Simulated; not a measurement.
# KBiF6 — ²⁰⁹Bi nuclear quadrupole resonance

Cell: an entry of the Crystallography Open Database (COD) whose atoms were relaxed with PBE, the cell held.

Space group Ia-3 (No. 206); a = 10.3400 Å.

| site | Wyckoff | site symmetry | x | y | z |
| --- | --- | --- | --- | --- | --- |
| K | 8b | .-3. | 0.2500 | 0.2500 | 0.2500 |
| Bi | 8a | .-3. | 0.0000 | 0.0000 | 0.0000 |
| F | 48e | 1 | 0.1113 | 0.1502 | 0.9409 |

One atom of each set is listed; the run and its k-mesh use a cell of 32 atoms with edges of 8.95, 8.95, 8.95 Å.

Computed with an electronic-structure code: DFT, PBE, plane waves and PAW, scalar-relativistic, 420 eV cutoff, Γ-centred 4×4×4 k-points, Fermi–Dirac smearing 0.02 eV.

²⁰⁹Bi: I = 9/2, Q = -516.0 mb (year-2017 value). Static lattice, zero field.

**Question.** The simulated lines lie at 2.18, 4.36, 6.55, 8.73 MHz. What are |C_Q|, η and |V_zz| at Bi?

**Answer.** For I = 9/2 and η = 0 the lines are |C_Q|/24 times 1, 2, 3 and 4; η shifts the lowest up most. Here |C_Q| = 52.4 MHz, η = 0.00 and |V_zz| = 4.20 × 10²¹ V/m². The calculation gives V_zz negative; the lines don't show the sign. The site has 6 F at 2.03 Å.

An axis of threefold or higher order runs through Bi, so V_zz lies along it and η is zero.

Spin–orbit coupling is left out, which by the program's warning shifts gradients at and beside heavy atoms such as Bi by some per cent, and by up to a factor of two. Newer work puts Q(²⁰⁹Bi) near −420 mb, which would lower these couplings by about a fifth. The database positions were far from equilibrium, so the relaxed structure may not be the compound's real one.

The run behind this (32 atoms in its input) took 5.3 min of wall time on one thread of Arm Neoverse V2. Command: `dft run input.yaml --threads 1 --pin off --max-ram 3072MiB --backend cpu --events-out ev --progress --plain --runs-dir out`. The host was shared with other jobs. The program was a development build.
